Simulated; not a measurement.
A relaxation computed with an electronic-structure code, from input to last step.

```yaml
crystal:
  lattice:
    - [-2.3281368, 2.3281368, 3.02660183]
    - [2.3281368, -2.3281368, 3.02660183]
    - [2.3281368, 2.3281368, -3.02660183]
  atoms:
    - { symbol: Li, position: [0.25, 0.75, 0.5] }
    - { symbol: Li, position: [0.5, 0.5, 0.0] }
    - { symbol: Ag, position: [0.75, 0.25, 0.5] }
    - { symbol: Ag, position: [0.0, 0.0, 0.0] }
basis:
  ecutwfc: 420
kpoints:
  mp_grid: { grid: [12, 12, 12] }
hamiltonian:
  xc: pbe
scf:
  occupations: { method: gaussian, width: 0.1 }
output:
  forces: true
  stress: true
  eigenvalues: true
relax:
  adjacent_minimum: "off"
  f_tol: 0.005
  max_steps: 80
  cell: { stress_tol: 0.05 }
```

```bash
dft run input.yaml --threads 2 --pin off --max-ram 5120MiB --backend cpu --events-out ev --progress --plain --runs-dir out
```

Theory: DFT PBE, scalar-relativistic, plane waves, PAW.

Of 7 frames 7 are shown, positions in Å and forces in eV/Å; the SCF threshold varies from step to step. Steps run on the plane waves of an earlier cell, with a Pulay correction in the pressure. The basis is chosen afresh for the last frame, the zero of the energies, and at times for earlier ones too; energy and pressure step there, also at an unchanged geometry.

```xyz
4
Lattice="-2.3281 2.3281 3.0266 2.3281 -2.3281 3.0266 2.3281 2.3281 -3.0266" Properties=species:S:1:pos:R:3:forces:R:3 pbc="T T T" step=1 free_energy_over_end_meV_per_atom=2.52 pressure_GPa=1.57
Li    2.3281    0.0000    1.5133    0.0000    0.0000    0.0000
Li    0.0000    0.0000    3.0266    0.0000    0.0000    0.0000
Ag    0.0000    2.3281    1.5133    0.0000    0.0000    0.0000
Ag    0.0000    0.0000    0.0000    0.0000    0.0000    0.0000
4
Lattice="-2.3625 2.3625 3.0674 2.3625 -2.3625 3.0674 2.3625 2.3625 -3.0674" Properties=species:S:1:pos:R:3:forces:R:3 pbc="T T T" step=2 free_energy_over_end_meV_per_atom=0.45 pressure_GPa=-0.49
Li    2.3625    0.0000    1.5337    0.0000    0.0000    0.0000
Li    0.0000    0.0000    3.0674    0.0000    0.0000    0.0000
Ag    0.0000    2.3625    1.5337    0.0000    0.0000    0.0000
Ag    0.0000    0.0000    0.0000    0.0000    0.0000    0.0000
4
Lattice="-2.3548 2.3548 3.0559 2.3548 -2.3548 3.0559 2.3548 2.3548 -3.0559" Properties=species:S:1:pos:R:3:forces:R:3 pbc="T T T" step=3 free_energy_over_end_meV_per_atom=0.12 pressure_GPa=-0.03
Li    2.3548    0.0000    1.5280    0.0000    0.0000    0.0000
Li    0.0000    0.0000    3.0559    0.0000    0.0000    0.0000
Ag    0.0000    2.3548    1.5280    0.0000    0.0000    0.0000
Ag    0.0000    0.0000    0.0000    0.0000    0.0000    0.0000
4
Lattice="-2.3548 2.3548 3.0536 2.3548 -2.3548 3.0536 2.3548 2.3548 -3.0536" Properties=species:S:1:pos:R:3:forces:R:3 pbc="T T T" step=4 free_energy_over_end_meV_per_atom=0.12 pressure_GPa=0.00
Li    2.3548    0.0000    1.5268    0.0000    0.0000    0.0000
Li    0.0000    0.0000    3.0536    0.0000    0.0000    0.0000
Ag    0.0000    2.3548    1.5268    0.0000    0.0000    0.0000
Ag    0.0000    0.0000    0.0000    0.0000    0.0000    0.0000
4
Lattice="-2.3558 2.3558 3.0499 2.3558 -2.3558 3.0499 2.3558 2.3558 -3.0499" Properties=species:S:1:pos:R:3:forces:R:3 pbc="T T T" step=5 free_energy_over_end_meV_per_atom=0.11 pressure_GPa=0.02
Li    2.3558    0.0000    1.5249    0.0000    0.0000    0.0000
Li    0.0000    0.0000    3.0499    0.0000    0.0000    0.0000
Ag    0.0000    2.3558    1.5249    0.0000    0.0000    0.0000
Ag    0.0000    0.0000    0.0000    0.0000    0.0000    0.0000
4
Lattice="-2.3579 2.3579 3.0440 2.3579 -2.3579 3.0440 2.3579 2.3579 -3.0440" Properties=species:S:1:pos:R:3:forces:R:3 pbc="T T T" step=6 free_energy_over_end_meV_per_atom=0.11 pressure_GPa=0.02
Li    2.3579    0.0000    1.5220    0.0000    0.0000    0.0000
Li    0.0000    0.0000    3.0440    0.0000    0.0000    0.0000
Ag    0.0000    2.3579    1.5220    0.0000    0.0000    0.0000
Ag    0.0000    0.0000    0.0000    0.0000    0.0000    0.0000
4
Lattice="-2.3579 2.3579 3.0440 2.3579 -2.3579 3.0440 2.3579 2.3579 -3.0440" Properties=species:S:1:pos:R:3:forces:R:3 pbc="T T T" step=7 free_energy_over_end_meV_per_atom=0.00 pressure_GPa=0.01
Li    2.3579    0.0000    1.5220    0.0000    0.0000    0.0000
Li    0.0000    0.0000    3.0440    0.0000    0.0000    0.0000
Ag    0.0000    2.3579    1.5220    0.0000    0.0000    0.0000
Ag    0.0000    0.0000    0.0000    0.0000    0.0000    0.0000
```

Time: 54 s on 2 threads of Arm Neoverse V1, with other jobs on the host, peak memory 0.51 GiB.